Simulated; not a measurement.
TiSe:

```
Se Ti
1.0
     3.55900    0.00000    0.00000
    -1.77950    3.08218    0.00000
     0.00000    0.00000    6.22000
Se Ti
2 2
Cartesian
  1.7795 1.0274 4.6650
  0.0000 2.0548 1.5550
  0.0000 0.0000 3.1100
  0.0000 0.0000 0.0000
```

Base run:

```yaml
Program: an electronic-structure code
Functional: r2SCAN
Potentials_or_basis: all-electron LAPW, scalar-relativistic
Cutoff: 246 eV (chosen from the basis error)
Basis_error_allowed: 0.002 eV/atom
k_mesh: 9 × 9 × 5
Occupations: fermi-dirac, width 0.05 eV
Spin: no spin polarisation
```

Its results: pressure 3.7 GPa.

Q: The run is repeated on the same cell with these changes: functional from r2SCAN to PBEsol. What comes out?

A: Pressure -0.7 GPa.

Of two timed runs behind this (inputs of 4 atoms), the shorter took 6.9 s of wall time and the longer 7.9 s, on 2 threads of AMD EPYC 9R45 (Zen 5). The hosts were shared, and the program was a development build.
